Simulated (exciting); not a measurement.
# YbP (Fm-3m) in exciting: single point with PBE

Aim: the single point of YbP with PBE.

All numbers are computed with exciting sodium; they aren't measurements. Logs are shortened: lines on timing, memory, paths and dates and some standing lists are left out, and cuts for length are marked.

### 1 The structure

It takes space group Fm-3m (No. 225, cubic). The conventional cell has a = 5.551 Å, b = 5.551 Å, c = 5.551 Å, α = 90.00°, β = 90.00°, γ = 90.00°. Yb (site symmetry m-3m) is surrounded by 6 P at 2.78 Å. Around P (site symmetry m-3m) lie 6 Yb at 2.78 Å.

### 2 Single point, PBE, collinear spin, ferromagnetic start

Contents of input.xml:

```xml
<input>
  <title>YbP</title>
  <structure speciespath="./" tshift="false">
    <crystal scale="1">
      <basevect>0.000000000000 5.245407290430 5.245407290430</basevect>
      <basevect>5.245407290430 0.000000000000 5.245407290430</basevect>
      <basevect>5.245407290430 5.245407290430 0.000000000000</basevect>
    </crystal>
    <species speciesfile="Yb.xml" rmt="2.3">
      <atom coord="0.500000000000 0.500000000000 0.500000000000" bfcmt="0 0 -8"/>
    </species>
    <species speciesfile="P.xml" rmt="2">
      <atom coord="0.000000000000 0.000000000000 0.000000000000" bfcmt="0 0 0"/>
    </species>
  </structure>
  <groundstate do="fromscratch" ngridk="8 8 8" rgkmax="8.3" gmaxvr="14" lmaxapw="10" lmaxmat="10" lmaxvr="8" xctype="GGA_PBE" stype="Gaussian" swidth="0.00040424" nempty="26" ValenceRelativity="iora*" epsengy="1e-05" epspot="1e-05" maxscl="90" tforce="true" outputlevel="normal">
    <spin reducebf="0.5"/>
  </groundstate>
</input>
```

Potentials or basis: all-electron LAPW+lo, shipped species files, valence relativity iora*.

On the command line:

```console
> OMP_NUM_THREADS=1 exciting_smp
```

INFO.OUT:

```text
================================================================================
EXCITING SODIUM started
[... 10 lines left out ...]

 Lattice vectors (cartesian) :
      0.0000000000      5.2454072904      5.2454072904
      5.2454072904      0.0000000000      5.2454072904
      5.2454072904      5.2454072904      0.0000000000

 Reciprocal lattice vectors (cartesian) :
     -0.5989225392      0.5989225392      0.5989225392
      0.5989225392     -0.5989225392      0.5989225392
      0.5989225392      0.5989225392     -0.5989225392

 Unit cell volume                           :     288.6473948900
 Brillouin zone volume                      :       0.8593537230

 Species :    1 (Yb)
     parameters loaded from                 :    Yb.xml
     name                                   :    ytterbium
     nuclear charge                         :     -70.00000000
     electronic charge                      :      70.00000000
     atomic mass                            :  315432.62340000
     muffin-tin radius                      :       2.30000000
     # of radial points in muffin-tin       :     450

     atomic positions (lattice) :
       1 :   0.50000000  0.50000000  0.50000000

     magnetic fields (cartesian) :
       1 :   0.00000000  0.00000000 -8.00000000

 Species :    2 (P)
     parameters loaded from                 :    P.xml
     name                                   :    phosphorus
     nuclear charge                         :     -15.00000000
     electronic charge                      :      15.00000000
     atomic mass                            :   56461.71408000
     muffin-tin radius                      :       2.00000000
     # of radial points in muffin-tin       :     300

     atomic positions (lattice) :
       1 :   0.00000000  0.00000000  0.00000000

     magnetic fields (cartesian) :
       1 :   0.00000000  0.00000000  0.00000000

 Total number of atoms per unit cell        :       2

 Spin treatment                             :    spin-polarised
 Global magnetic field (cartesian) :        0.00000000   0.00000000   0.00000000
 collinear magnetisation in z-direction

 Number of Bravais lattice symmetries       :      48
 Number of crystal symmetries               :      48

 k-point grid                               :       8    8    8
 Total number of k-points                   :      29
 k-point set is reduced with crystal symmetries

 R^MT_min * |G+k|_max (rgkmax)              :       8.30000000
 Species with R^MT_min                      :       2 (P)
 Maximum |G+k| for APW functions            :       4.15000000
 Maximum |G| for potential and density      :      14.00000000

 G-vector grid sizes                        :      36    36    36
 Total number of G-vectors                  :   13371

 Maximum angular momentum used for
     APW functions                          :      10
     computing H and O matrix elements      :      10
     potential and density                  :       8
     inner part of muffin-tin               :       2

 Total nuclear charge                       :     -85.00000000
 Total electronic charge                    :      85.00000000
 Total core charge                          :      56.00000000
 Total valence charge                       :      29.00000000

 Number of empty states                     :      26
 Total number of valence states             :      82

 Maximum Hamiltonian size                   :     384
 Maximum number of plane-waves              :     360
 Total number of local-orbitals             :      24

 Exchange-correlation type                  :      20
     Perdew-Burke-Ernzerhof, Phys. Rev. Lett. 77, 3865 (1996)
     Generalised gradient approximation (GGA)

 Smearing scheme                            :    Gaussian
 Smearing width                             :       0.00040424

 Using multisecant Broyden potential mixing
[... 16 lines left out ...]
+ SCF iteration number :    1                                                  +
++++++++++++++++++++++++++++++++++++++++++++++++++++++++++++++++++++++++++++++++
 Total energy                               :    -14180.38094523
 _______________________________________________________________
 Fermi energy                               :         0.42561891
 Kinetic energy                             :     16122.89224415
 Coulomb energy                             :    -29991.29507116
 Exchange energy                            :      -307.28794417
 Correlation energy                         :        -4.69017406
 No external B-field energy in total energy

 DOS at Fermi energy (states/Ha/cell)       :       938.55453467

 Electron charges :
     core                                   :        56.00000000
     core leakage                           :         0.00104112
     valence                                :        29.00000000
     interstitial                           :         6.68775530
     charge in muffin-tin spheres :
                  atom     1    Yb          :        64.71240833
                  atom     2     P          :        13.59983637
     total charge in muffin-tins            :        78.31224470
     total charge                           :        85.00000000
[... 338 lines left out ...]
 Moments :
     interstitial                           :         0.02075570
     moment in muffin-tin spheres :
                  atom     1    Yb          :         0.20382895
                  atom     2     P          :         0.01366745
     total moment in muffin-tins            :         0.21749639
     total moment                           :         0.23825210

 RMS change in effective potential (target) :  0.158014E-02  ( 0.100000E-04)
 Absolute change in total energy   (target) :   7.55888      ( 0.100000E-04)
 Charge distance                   (target) :  0.235217E-02  ( 0.100000E-04)
 Abs. change in max-nonIBS-force   (target) :   0.00000      ( 0.500000E-04)

++++++++++++++++++++++++++++++++++++++++++++++++++++++++++++++++++++++++++++++++
[... 7 further cycles ...]
+ SCF iteration number :   18                                                  +
++++++++++++++++++++++++++++++++++++++++++++++++++++++++++++++++++++++++++++++++
 Total energy                               :    -14418.11836099
 _______________________________________________________________
 Fermi energy                               :         0.25931622
 Kinetic energy                             :     15982.03046159
 Coulomb energy                             :    -30082.29133160
 Exchange energy                            :      -313.09649391
 Correlation energy                         :        -4.76099707
 No external B-field energy in total energy

 DOS at Fermi energy (states/Ha/cell)       :       182.96795960

 Electron charges :
     core                                   :        56.00000000
     core leakage                           :         0.00105298
     valence                                :        29.00000000
     interstitial                           :         4.77574591
     charge in muffin-tin spheres :
                  atom     1    Yb          :        67.42859661
                  atom     2     P          :        12.79565748
     total charge in muffin-tins            :        80.22425409
     total charge                           :        85.00000000
[... 343 lines left out ...]
 Moments :
     interstitial                           :         0.02282100
     moment in muffin-tin spheres :
                  atom     1    Yb          :         0.19963360
                  atom     2     P          :         0.01545548
     total moment in muffin-tins            :         0.21508908
     total moment                           :         0.23791008

 RMS change in effective potential (target) :  0.950167E-07  ( 0.100000E-04)
 Absolute change in total energy   (target) :  0.818212E-05  ( 0.100000E-04)
 Charge distance                   (target) :  0.272079E-08  ( 0.100000E-04)
 Abs. change in max-nonIBS-force   (target) :   0.00000      ( 0.500000E-04)

++++++++++++++++++++++++++++++++++++++++++++++++++++++++++++++++++++++++++++++++
| Convergency criteria checked for the last 2 iterations                       +
| Convergence targets achieved. Performing final SCF iteration                 +
++++++++++++++++++++++++++++++++++++++++++++++++++++++++++++++++++++++++++++++++
 Total energy                               :    -14418.11838660
 _______________________________________________________________
 Fermi energy                               :         0.25931607
 Kinetic energy                             :     15982.03045127
 Coulomb energy                             :    -30082.29134591
 Exchange energy                            :      -313.09649489
 Correlation energy                         :        -4.76099707
 No external B-field energy in total energy

 DOS at Fermi energy (states/Ha/cell)       :       182.97815732

 Electron charges :
     core                                   :        56.00000000
     core leakage                           :         0.00105298
     valence                                :        29.00000000
     interstitial                           :         4.77574538
     charge in muffin-tin spheres :
                  atom     1    Yb          :        67.42859683
                  atom     2     P          :        12.79565779
     total charge in muffin-tins            :        80.22425462
     total charge                           :        85.00000000

 Moments :
     interstitial                           :         0.02282097
     moment in muffin-tin spheres :
                  atom     1    Yb          :         0.19963340
                  atom     2     P          :         0.01545546
     total moment in muffin-tins            :         0.21508886
     total moment                           :         0.23790983

++++++++++++++++++++++++++++++++++++++++++++++++++++++++++++++++++++++++++++++++
+ Self-consistent loop stopped                                                 +
++++++++++++++++++++++++++++++++++++++++++++++++++++++++++++++++++++++++++++++++
 STATE.OUT is written

--------------------------------------------------------------------------------
- Writing atomic positions and forces                                          -
--------------------------------------------------------------------------------

 Atomic positions (lattice) :
 atom     1  Yb  :     0.50000000    0.50000000    0.50000000
 atom     2   P  :     0.00000000    0.00000000    0.00000000

 Total atomic forces including IBS (cartesian) :
 atom     1  Yb  :    -0.00000000   -0.00000000   -0.00000000
 atom     2   P  :     0.00000000    0.00000000    0.00000000

 Atomic force components including IBS (cartesian) :
 atom     1  Yb  :     0.00000000   -0.00000000   -0.00000000   HF force
                 :     0.00000000   -0.00000000    0.00000000   core correction
                 :    -0.00000000   -0.00000000    0.00000000   IBS correction
 atom     2   P  :    -0.00000000    0.00000000    0.00000000   HF force
                 :    -0.00000000    0.00000000   -0.00000000   core correction
                 :     0.00000000    0.00000000   -0.00000000   IBS correction

********************************************************************************
[... 7 lines left out ...]
| EXCITING SODIUM stopped                                                      =
================================================================================
```

Wall time 4.7 min (1 thread of Arm Neoverse V1, shared host); peak memory 0.17 GiB.

What came out:

```yaml
Free_energy: -392336.9888 eV
Band_gap_on_the_k_mesh: none (metal or under the smearing width)
Net_moment: 0.24 μB per cell
Site_moments: Yb +0.20; P +0.02 μB
All_electrons_inside_the_program's_atomic_spheres: Yb 67.43; P 12.80 (radii Yb 2.3, P 2.0 bohr)
```

Caveat: spin-orbit coupling is left out, which moves the levels of the heavy elements; without U or exact exchange the f levels are misplaced, which can close gaps and shift moments and volumes. The state reached can hang on the start; a lower one may exist.
